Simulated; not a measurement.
**HgPd: distorted cells**

Computed with an electronic-structure code, DFT PBE, scalar-relativistic, plane waves, PAW.

Cutoff 420 eV; k points 12×12×10 on the computed 2-atom cell (Γ-centred); Gaussian smearing, width 0.10 eV; no spin polarisation.

Reference cell:

```yaml
crystal:
  lattice:
    - [3.02995, 0.00000, 0.00000]
    - [0.00000, 3.02995, 0.00000]
    - [0.00000, 0.00000, 3.69200]
  atoms:
    - { symbol: Hg, position: [0.00000, 0.00000, 0.00000] }
    - { symbol: Pd, position: [0.50000, 0.50000, 0.50000] }
```

Each variant moves atoms of this cell by the vectors given, if any (Å), and then applies a symmetric strain (tensor components, Cartesian axes). The reference cell isn't relaxed at this level. Energies are per atom at zero smearing, counted from the lowest variant. Pressure is positive in compression.

1. no strain; moves: Hg1 (0.000, 0.225, 0.000)
2. no strain; moves: Pd2 (0.104, -0.028, -0.104)
3. strain (xx yy zz yz xz xy, %) -1.77 -1.77 -0.27 0.00 0.00 0.00; moves: Hg1 (0.000, 0.000, 0.030); Pd2 (0.000, 0.000, -0.030)
4. strain (xx yy zz yz xz xy, %) -4.43 -3.37 -2.49 -0.37 -0.79 0.61; moves: Hg1 (0.006, -0.058, -0.016); Pd2 (-0.006, 0.058, 0.016)
5. strain (xx yy zz yz xz xy, %) 1.19 3.74 7.78 0.00 0.00 -4.00; moves: Hg1 (0.000, 0.000, 0.060); Pd2 (0.000, 0.000, -0.060)

```csv
result,ΔE (meV/atom),P (GPa),largest force (eV/Å)
A,11.1,9.72,1.01
B,197.6,31.86,0.96
C,0.0,-4.69,0.52
D,33.2,10.73,1.02
E,29.3,15.44,0.57
```

Which variant gave which result?

A is 2, B is 4, C is 5, D is 1, E is 3.

Spin–orbit coupling is left out, which can shift energies with elements as heavy as these.

Timing: 5 timed runs behind this (PBE single point; inputs of 2 atoms) needed 11 to 51 s of wall time each (median 44 s), on one thread (processor not recorded). Launch command: `dft run input.yaml --threads 1 --pin off --max-ram 1331MiB --backend cpu --events-out ev --progress --plain --runs-dir out`. The program was a development build.
